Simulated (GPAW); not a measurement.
A run of GPAW 26.7.0 is set up as follows.

Contents of run.py:

```python
from ase import Atoms
from ase.dft.bandgap import bandgap
from ase.io import write
from ase.parallel import parprint
from gpaw import GPAW, PW

atoms = Atoms(['Sn', 'S'],
              cell=[[0.0, 3.265142, 3.265142],
                    [3.265142, 0.0, 3.265142],
                    [3.265142, 3.265142, 0.0]],
              scaled_positions=[[0.0, 0.0, 0.0],
                                [0.25, 0.25, 0.25]],
              pbc=True)

calc = GPAW(mode=PW(450),
            xc={'name': '0.900_GGA_X_PBE+1.0_GGA_C_PBE', 'fraction': 0.1, 'omega': 0.0, 'backend': 'pw'},
            kpts={'size': (2, 2, 2), 'gamma': True},
            occupations={'name': 'fermi-dirac', 'width': 0.05},
            nbands=15,
            convergence={'density': 1e-05, 'energy': 1e-05},
            maxiter=60,
            txt='gpaw.txt')
atoms.calc = calc
energy = atoms.get_potential_energy()
calc.write('gs.gpw')
write('result.traj', atoms)
parprint(f'Energy: {energy:.6f} eV')
parprint('Fermi level:', round(calc.get_fermi_level(), 4), 'eV')
parprint(f'Gap: {bandgap(calc)[0]:.4f} eV, direct: {bandgap(calc, direct=True)[0]:.4f} eV')
```

Potentials or basis: GPAW PAW data sets (gpaw-data 1.2.1), pw.

Command:

```sh
$ OMP_NUM_THREADS=1 mpirun -n 4 gpaw python run.py
```

Question: Predict the band gap on the k mesh.

Answer: 1.25 eV, direct.

Caveat: the k mesh is coarse (spacing up to 0.83 Å⁻¹), so the values aren't converged; exact exchange converges slowly with the k mesh, and this mesh is small; spin-orbit coupling is left out, which moves the levels of the heavy elements. A k mesh can miss the band edges.

Time and hardware: the PBEh(alpha) single point behind this (2 atoms in its input) took 63 s of wall time on 4 MPI ranks of Intel Xeon Platinum 8259CL (Skylake/Cascade Lake). The host was shared with other jobs, which can slow a run.
